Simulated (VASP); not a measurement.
Crystal: TiOs.

```
Ti Os
1.0
     3.08000    0.00000    0.00000
     0.00000    3.08000    0.00000
     0.00000    0.00000    3.08000
Ti Os
1 1
Direct
  0.50000 0.50000 0.50000
  0.00000 0.00000 0.00000
```

Program: VASP 6.6.1. Alike in all runs: no spin polarisation; cell as given; k mesh 11 × 11 × 11; cutoff (eV) 520; smearing fermi-dirac 0.05 eV.

Question: Order these runs on this cell by their pressure, lowest first.
A. level LDA; potentials or basis VASP PAW LDA potentials, release 64 (Ti_sv, Os)
B. level PBE; potentials or basis VASP PAW PBE potentials, release 64 (Ti_sv, Os)
C. level r2SCAN; potentials or basis VASP PAW PBE potentials, release 64 (Ti_sv, Os)

Answer: A (-10.0 GPa), C (1.0 GPa), B (3.3 GPa).

Caveats: the PAW data sets were made with another functional, which shifts forces and pressure a little (some runs).

Timing: 3 timed runs behind this (inputs of 2 atoms) took 12 to 71 s of wall time each, on one MPI rank of AMD EPYC 9R45 (Zen 5). Among them: LDA single point, 12 s; PBE single point, 30 s. This isn't a like-for-like benchmark. The hosts were shared, so the times are rough.
